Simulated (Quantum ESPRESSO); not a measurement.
A calculation with Quantum ESPRESSO 7.5 of CuO (native input, structure typed inline):

Contents of pw.in:

```
&CONTROL
  calculation = 'scf'
  prefix = 'pwscf'
  outdir = './tmp'
  pseudo_dir = './pseudo'
  tprnfor = .true.
  tstress = .true.
  disk_io = 'nowf'
/
&SYSTEM
  ibrav = 0
  nat = 4
  ntyp = 2
  ecutwfc = 55
  ecutrho = 440
  nbnd = 25
  occupations = 'smearing'
  smearing = 'fd'
  degauss = 0.00367493
/
&ELECTRONS
  conv_thr = 8d-10
  electron_maxstep = 120
  mixing_beta = 0.5
/
ATOMIC_SPECIES
Cu    63.5460 Cu.paw.z_11.ld1.psl.v1.0.0-low.upf
O     15.9990 O.pbe-n-kjpaw_psl.0.1.UPF
CELL_PARAMETERS angstrom
   2.8795009639    0.0000000000    0.0000000000
   0.0390727580    2.8792794796    0.0000000000
   0.0174953863    0.0172449008    5.1763391994
ATOMIC_POSITIONS crystal
Cu     0.0000000000    0.5000000000    0.0000000000
Cu     0.5000000000    0.0000000000    0.5000000000
O      0.9984239700    0.0016717800    0.7498871000
O      0.0015760300    0.9983282200    0.2501129000
K_POINTS automatic
9 9 5 0 0 0
```

Potentials or basis: SSSP 1.3 efficiency PBE.

Command:

```bash
$ OMP_NUM_THREADS=2 pw.x -in pw.in > pw.out
```

The cell comes from a database or a generator and needn't be the stable form of this composition.

Question: Write the same calculation in another form: ASE script, structure typed inline.

Answer: As run:

File run.py:

```python
import numpy as np
from ase.calculators.espresso import Espresso, EspressoProfile
from ase import Atoms

atoms = Atoms(['Cu', 'Cu', 'O', 'O'],
              cell=[[2.8795009639, 0.0, 0.0], [0.039072758, 2.8792794796, 0.0], [0.0174953863, 0.0172449008, 5.1763391994]],
              scaled_positions=[[0.0, 0.5, 0.0], [0.5, 0.0, 0.5], [0.99842397, 0.00167178, 0.7498871], [0.00157603, 0.99832822, 0.2501129]],
              pbc=True)

input_data = {
    'control': {'calculation': 'scf', 'prefix': 'pwscf', 'outdir': './tmp', 'tprnfor': True, 'tstress': True, 'disk_io': 'nowf'},
    'system': {'ecutwfc': 55.0, 'ecutrho': 440.0, 'nbnd': 25, 'occupations': 'smearing', 'smearing': 'fd', 'degauss': 0.00367493},
    'electrons': {'conv_thr': 8e-10, 'electron_maxstep': 120, 'mixing_beta': 0.5},
}
pseudopotentials = {'O': 'O.pbe-n-kjpaw_psl.0.1.UPF', 'Cu': 'Cu.paw.z_11.ld1.psl.v1.0.0-low.upf'}
profile = EspressoProfile(command='pw.x', pseudo_dir='pseudo')
dft = Espresso(profile=profile, input_data=input_data, pseudopotentials=pseudopotentials, kpts=(9, 9, 5), koffset=(0, 0, 0))
atoms.calc = dft

print(f'energy {atoms.get_potential_energy():.8f} eV')
print('forces (eV/A)')
print(np.round(atoms.get_forces(), 6))
print('stress (eV/A^3, Voigt)')
print(np.round(atoms.get_stress(), 8))
print(f'Fermi level {dft.get_fermi_level():.4f} eV')
```

Potentials or basis: SSSP 1.3 efficiency PBE.

Run with:

```console
$ OMP_NUM_THREADS=2 python run.py
```

Both were run:

|  | native input, structure typed inline | ASE script, structure typed inline |
| --- | --- | --- |
| Pressure | 5.6 GPa | 5.6 GPa |
| Largest force | 0.012 eV/Å | 0.012 eV/Å |
| Band gap on the k mesh | none (metal or under the smearing width) | none (metal or under the smearing width) |

Keys that steer only the numerical path or the files written may differ.

Caveat: the run has no spin polarisation; semilocal functionals often make such compounds metallic where correlation or magnetic order opens a gap, which also shifts bond lengths.

Timing: two timed runs behind this (PBE single point; inputs of 4 atoms) took 5.4 min of wall time each, on 2 threads of Arm Neoverse V1. The hosts were shared with other jobs.
